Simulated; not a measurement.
A run of the program is set up as follows.

The input input.yaml:

```yaml
crystal:
  lattice:
    - [2.49124966, 1.43832366, 4.47767]
    - [-2.49124966, 1.43832366, 4.47767]
    - [0.0, -2.87664732, 4.47767]
  atoms:
    - { symbol: Ga, position: [0.32753833, 0.3730255, 0.43392609] }
    - { symbol: Ga, position: [0.122685, 0.19965061, 0.13098698] }
    - { symbol: Ga, position: [0.65757116, 0.66816134, 0.60678283] }
    - { symbol: Ga, position: [0.81179868, 0.86060503, 0.86442087] }
    - { symbol: O, position: [0.57196758, 0.9374977, 0.25976675] }
    - { symbol: O, position: [0.29310158, 0.54461469, 0.89917458] }
    - { symbol: O, position: [0.96916478, 0.19728507, 0.57531896] }
    - { symbol: O, position: [0.48827415, 0.00282758, 0.76204146] }
    - { symbol: O, position: [0.74937263, 0.42509053, 0.02938949] }
    - { symbol: O, position: [0.00852611, 0.79124195, 0.43819199] }
hamiltonian:
  xc: pbe
  pseudopotentials: { kind: paw }
kpoints:
  mp_grid: { grid: [7, 7, 7] }
scf:
  occupations: { method: fermi_dirac, width: 0.05 }
basis:
  ecutwfc: "250 eV"
output:
  forces: true
  stress: true
  eigenvalues: true
```

Potentials or basis: built-in PAW.

Command:

```bash
$ dft run input.yaml --threads 4 --pin off --max-ram 11264MiB --backend cpu --events-out ev --progress --plain --runs-dir out
```

Problem. Predict the pressure.

Solution. 26.9 GPa.

Problem. What does it give for the largest force?

Solution. 7.267 eV/Å.

Stress tensor (GPa, compression positive):
```
30.69 -4.59 10.26
-4.59 22.77 -2.81
10.26 -2.81 27.24
```

Caveat: odd divisions of the mesh miss points on the zone boundary, where band edges often lie, so the gap on the mesh can be too wide; so large a pressure means that the cell lies far from this level's equilibrium, or that cutoff or potentials fall short; the pressure holds a Pulay correction of +143.1 GPa for the finite cutoff; forces of over 1 eV/Å show positions far from the minimum, so gaps and moduli don't describe the material at rest; the cutoff lies under the one recommended for these potentials.

Run time: the PBE single point behind this (10 atoms in its input) needed 32 s of wall time on 4 threads of Intel Xeon at 2.5 GHz (Skylake/Cascade Lake), with a peak memory of 0.61 GiB. The host was shared, and the program was a development build.
